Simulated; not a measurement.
A run of the program:

Contents of input:

```
crystal:
  lattice:
    - [0.0, 3.095, 3.095]
    - [3.095, 0.0, 3.095]
    - [3.095, 3.095, 0.0]
  atoms:
    - { symbol: Sb, position: [0.0, 0.0, 0.0] }
    - { symbol: "Y", position: [0.5, 0.5, 0.5] }
hamiltonian:
  xc: r2scan0
  pseudopotentials: { kind: paw }
kpoints:
  mp_grid: { grid: [4, 4, 4] }
scf:
  occupations: { method: fermi_dirac, width: 0.05 }
output:
  forces: true
  stress: true
  eigenvalues: true
```

Hardware: 1 × NVIDIA H100 80GB HBM3 with 2 threads of AMD EPYC 7R13 Processor (Zen 3) (shared host).

**Question.** How long does it take, and how much memory?

**Answer.** It took 8.2 s on 1 × NVIDIA H100 80GB HBM3 with 2 threads of AMD EPYC 7R13 Processor (Zen 3) (shared host), peak memory 1.8 GiB. Counts: scf iterations 16, plane waves 1459, k points 8, bands 17.
